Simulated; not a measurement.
Crystal: MnIr.

```xyz
2
Lattice="1.3246 0.7648 4.2399 -1.3246 0.7648 4.2399 0.0000 -1.5295 4.2399" Properties=species:S:1:pos:R:3 pbc="T T T"
Ir    0.0000    0.0000    0.0000
Mn    0.0000    0.0000    6.3598
```

The cell comes from a database or a generator and needn't be the stable form of this composition.

Base run:

```yaml
Program: an electronic-structure code
Functional: PBEsol
Potentials_or_basis: all-electron LAPW, scalar-relativistic
Cutoff: 300 eV
Density_cutoff: 1201 eV
Basis_error_allowed: 0.001 eV/atom
k_mesh: 12 × 12 × 12
Occupations: fermi-dirac, width 0.05 eV
Spin: collinear spin, ferromagnetic start
Starting_moments: "[0.6, 4.0] μB"
Hubbard_terms: Ir d U = 4 eV, Mn d U = 4 eV
```

Its results: pressure 39.2 GPa; net moment 4.52 μB per cell; site moments Ir +0.27; Mn +4.16 μB.

Question: The run is repeated on the same cell with these changes: k mesh from 12 × 12 × 12 to 9 × 9 × 9; hubbard terms from Ir d U = 4 eV, Mn d U = 4 eV to none. What comes out?

Answer: Pressure -7.4 GPa; net moment 1.21 μB per cell; site moments Ir -0.08; Mn +1.28 μB.

Several settings changed at once, so the effect can't be laid on one alone.

Caveats: the magnetic state may not be the lowest (some runs); U is the effective U less J, on atomic orbitals that reach past the spheres (some runs); the pressure on the cell as given is tens of GPa (some runs); the U is typed as a test and isn't derived for this compound (some runs); the k mesh is thin for a metal, which can move the energy by tens of meV per atom (some runs); the moment fell far below its start of 4 μB, so a state of higher moment may lie lower in energy (some runs).

Not every run made on this cell is shown here.

Cost: of two timed runs behind this (inputs of 2 atoms), the shorter needed 49 s of wall time and the longer 15 min, on 2 threads of AMD EPYC 7R13 (Zen 3) or Arm Neoverse V1. Among them: PBEsol band structure, 49 s. Launch command: `dft run input.yaml --threads 2 --pin off --max-ram 6144MiB --backend cpu --events-out ev --progress --plain --runs-dir out`. The hosts were shared, and the program was a development build.
